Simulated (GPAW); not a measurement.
Runs of GPAW 26.7.0 on CSO. It takes space group Cm (No. 8, monoclinic). Conventional cell: a = 5.201 Å, b = 7.256 Å, c = 4.245 Å, α = 90.00°, β = 102.67°, γ = 90.00°. Around S (site symmetry m) lie 1 C at 1.56 Å. O (site symmetry m) is surrounded by 1 C at 1.18 Å. C (site symmetry m) is surrounded by 1 O at 1.18 Å. The cell comes from a database or a generator and needn't be the stable form of this composition.

```tsv
task	level	potentials or basis	cell	k mesh	cutoff (eV)	smearing	maxiter	convergence	supercell	supercell k mesh	displacement	mesh quality	gap on the mesh (eV)	pressure (GPa)	V0 of scaled cells (Å³/atom)	B0 (GPa)
phonons	PBE	GPAW PAW data sets (gpaw-data 1.2.1), pw	relaxed	5 × 5 × 5	680	fermi-dirac 0.05 eV	150	density=1e-06 eigenstates=1e-09	1 × 1 × 1	5 × 5 × 5	0.02	not flagged	5.00	0.0	-	-
single point	PBEsol	PAW data sets generated in the run's folder for this functional, pw	as given	5 × 5 × 5	600	fermi-dirac 0.05 eV	120	default	-	-	-	not flagged	(b)	-1.6	-	-
equation of state	LDA	the program's PAW data sets (release 1.2.1) made for this functional, pw	as given	4 × 4 × 4	800	fermi-dirac 0.05 eV	150	-	-	-	-	coarse	-	-	25.23	(a)
equation of state	PBEsol	PAW data sets generated in the run's folder for this functional, pw	as given	7 × 7 × 7	800	fermi-dirac 0.05 eV	150	-	-	-	-	not flagged	-	-	25.88	63
```

Alike in all rows: no spin polarisation.

Q: Estimate the missing entries.

A: (a) 66; (b) 4.95.

Caveats: some runs use coarse meshes; the cutoff is short for stress and forces, so pressures can be off by a GPa or more (some runs); an odd mesh through Γ misses points on the zone boundary, where band edges often lie (some runs); the cell was scaled at fixed shape and fractional positions, which overstates the stiffness of a crystal with free parameters, most of all of layers and chains (some runs); the LO-TO splitting is left out (some runs).

Wall time of the runs: PBEsol single point (3 atoms), 28 s on one thread; LDA equation of state (3 atoms), 2.9 min on one thread; PBEsol equation of state (3 atoms), 3.8 min on 4 MPI ranks; PBE phonon run, 30 min on one thread. They ran on Arm Neoverse V1 or Arm Neoverse V2. Each time covers all that its run computed. The hosts were shared with other jobs, which can slow a run.
